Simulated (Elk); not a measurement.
## ScPt: near-edge spectrum at the Sc L2,3 edge

```
CELL_PARAMETERS angstrom
3.28943 0.00000 0.00000
0.00000 3.28943 0.00000
0.00000 0.00000 3.28943
ATOMIC_POSITIONS crystal
Sc 0.50000 0.50000 0.50000
Pt 0.00000 0.00000 0.00000
```

Atoms are numbered in the order listed.

Structure from Materials Project entry mp-892 (possibly hypothetical), not relaxed further.

Spin polarisation is left out, and whether a magnetic state lies lower isn't shown here.

Level of theory: Elk 11.2.3 with local patches, DFT, PBE, all-electron APW+lo, Dirac cores, scalar-relativistic bands with second-variational spin-orbit coupling.

The runs use a Γ-centred 10×10×10 k mesh, Fermi–Dirac smearing of 0.272 eV, R·Kmax = 8 on the mean sphere radius, lmax = 10, no spin polarisation; no run of a second program bears this one out, and levels, gaps and moments can depend on Elk's basis and start; Elk's second-variational spin–orbit coupling lacks p1/2 local orbitals, so p splittings of heavy atoms come out low, by 10 to 20 %.

The Sc 2p shell is put among the bands by a local orbital, and Im ε is summed over dipole transitions between independent particles: no core hole and no many-body shifts, Lorentzian width 0.27 eV, then smoothed by a Gaussian of σ = 0.45 eV. The mean is that of the xx, yy and zz components. Energies count from the threshold (the core level to the lowest empty state), 381 eV on the Kohn–Sham scale; measured edges lie higher. Transitions from the deeper spin–orbit partner start 4.6 eV higher, and overlap the range shown. Heights depend on the basis, and the smearing of the occupations adds weight just under the threshold. Peak positions grow less certain, by 1 to 2 eV, past some 12 eV over an onset, and fine ripples come from the finite k mesh.

**Question.** Where do the distinct peaks (prominence of 5 units or more within the range shown) of the orientation-averaged spectrum lie (height, with the largest as 100)?

**Answer.** 3.2 eV (100), 7.6 eV (71).

**Question.** Tabulate the spectrum, scaled to 100 at the maximum of the mean.

**Answer.** 
```tsv
E − threshold (eV)	mean
-1.5	4
-0.8	7
-0.1	17
0.5	41
1.2	72
1.8	84
2.5	89
3.2	100
3.8	82
4.5	63
5.2	57
5.8	62
6.5	67
7.2	68
7.8	70
8.5	55
9.1	44
9.8	36
10.5	30
11.1	29
11.8	28
12.5	26
13.1	24
13.8	26
14.5	26
15.1	25
15.8	23
16.4	20
17.1	17
17.8	17
```

The Elk run behind this (2 atoms in its input) took 6.4 min of wall time on one thread (processor not recorded).
